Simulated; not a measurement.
# Point defect: Cu on a Zn site in ZnS

These are results of DFT PBE, scalar-relativistic, plane waves, PAW, not measurements. (420 eV cutoff, 2×2×2 k-mesh, shifted by half a step, Gaussian smearing of 0.01 eV, collinear spin)

Host crystal, relaxed:

```
CELL_PARAMETERS angstrom
0.00000 2.72115 2.72115
2.72115 0.00000 2.72115
2.72115 2.72115 0.00000
ATOMIC_POSITIONS crystal
Zn 0.00000 0.00000 0.00000
S 0.25000 0.25000 0.25000
```

Supercell of 32 atoms, rows in host cell vectors: 1 1 -3; 1 1 1; 1 -3 1. Atoms relax at the host's cell, keeping the symmetry that the supercell leaves at the site. The cell is small, so energies carry finite-size errors of tenths of an eV. The host's Kohn–Sham gap is 2.02 eV. Atoms are taken from and returned to the elements' standard states. Charged cells are corrected for image charges with the computed static dielectric tensor (mean 9.4) and aligned with the host's potential at far atoms (alignment terms reach 0.05 eV; the program doubts the alignment in some charges, where it is up to 0.05 eV). No band-filling term is added, and the Fermi level counts from the host's valence band top.

Starting moments were lost in some runs.

Defect: Cu on a Zn site set at (0.000, 0.000, 0.000) of the host cell. Before relaxation its nearest neighbours are 4 S at 2.36 Å.

```tsv
charge	E_f at the valence band top (eV)	over the neutral state (eV)	moment (μB)	largest move (Å)	atoms near the site
+1	2.14	0.24	2.00	0.05	4 S at 2.31 Å
0	1.90	0.00	1.00	0.04	4 S at 2.32 Å
-1	2.47	0.57	0.00	0.04	4 S at 2.32 Å
```

Among the charges computed the stable one is 0 at the valence band top, changing to -1 at 0.57 eV. In charge +1 the extra carrier would gain by moving to a band edge of the host, so it isn't bound in the gap. In charge +1, 0 the cell has partly filled bands: a level of the defect may be part filled, the carrier may sit in the host's bands, or levels may cross between the k points, so transitions that involve it are doubtful.

Run times: 7 of the runs behind this took 5.4 s to 2.6 min of wall time each (median 25 s), on 1 to 10 threads of Arm Neoverse V1 or Intel Xeon Platinum 8259CL (Skylake/Cascade Lake), where recorded. Of these: PBE single point, 16 s on 4 threads; PBE relaxation (3 runs), 2.1 to 2.6 min each on 4 threads. Launch command of the longest: `dft run input.yaml --threads 4 --pin off --max-ram 6144MiB --backend cpu --events-out ev --progress --plain --runs-dir out`. The times give a sense of scale, and aren't a controlled comparison. Some machines were shared, so the times are rough. The program was a development build.
